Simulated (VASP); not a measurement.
The system is ZrGeSe.

```xyz
6
Lattice="3.6900 0.0000 0.0000 0.0000 3.6900 0.0000 0.0000 0.0000 8.2400" Properties=species:S:1:pos:R:3 pbc="T T T"
Zr    0.0000    1.8450    2.2083
Zr    1.8450    0.0000    6.0317
Ge    0.0000    0.0000    0.0000
Ge    1.8450    1.8450    0.0000
Se    0.0000    1.8450    5.0923
Se    1.8450    0.0000    3.1477
```

```yaml
Program: VASP 6.6.1
Task: relaxation of cell and atoms
Functional: LDA
Potentials_or_basis: VASP PAW LDA potentials, release 64 (Zr_sv, Ge_d, Se)
Cutoff: 600 eV
k_mesh: 10 × 10 × 6
Occupations: methfessel-paxton, width 0.1 eV
Spin: no spin polarisation
```

At the start: pressure -2.7 GPa; volume 18.70 Å³/atom.

Q: Where does the relaxation end?

A: Over 10 steps the energy falls by 6.8 meV/atom and the volume is 18.31 Å³/atom (-2.1 %); space group P4/nmm (No. 129, to 0.05 Å).

The path:
| step | energy change (eV) | largest force (eV/Å) | pressure (GPa) | volume (Å³) |
| --- | --- | --- | --- | --- |
| 1 | 0.0000 | 0.4553 | -2.73 | 112.20 |
| 2 | -0.0109 | 0.1239 | 3.20 | 107.10 |
| 3 | -0.0314 | 0.2927 | 0.42 | 109.32 |
| 4 | -0.0381 | 0.0928 | 0.16 | 109.56 |
| 5 | -0.0391 | 0.0704 | 0.00 | 109.69 |
| 6 | -0.0404 | 0.0334 | 0.06 | 109.73 |
| 7 | -0.0405 | 0.0213 | 0.05 | 109.75 |
| 8 | -0.0406 | 0.0113 | -0.04 | 109.85 |
| 9 | -0.0406 | 0.0078 | -0.12 | 109.89 |
| 10 | -0.0406 | 0.0099 | -0.05 | 109.86 |

Final structure:
```xyz
6
Lattice="3.6570 0.0000 0.0000 0.0000 3.6570 0.0000 0.0000 0.0000 8.2148" Properties=species:S:1:pos:R:3 pbc="T T T"
Zr    0.0000    1.8285    2.1629
Zr    1.8285    0.0000    6.0519
Ge    0.0000    0.0000    0.0000
Ge    1.8285    1.8285    0.0000
Se    0.0000    1.8285    5.0908
Se    1.8285    0.0000    3.1240
```

The LDA cell relaxation behind this (6 atoms in its input) took 16 min on 2 MPI ranks of Intel Xeon Platinum 8488C (Sapphire Rapids). The command was `mpirun -np 2 vasp_std > vasp.out`. The host was shared with other jobs, which can slow a run.
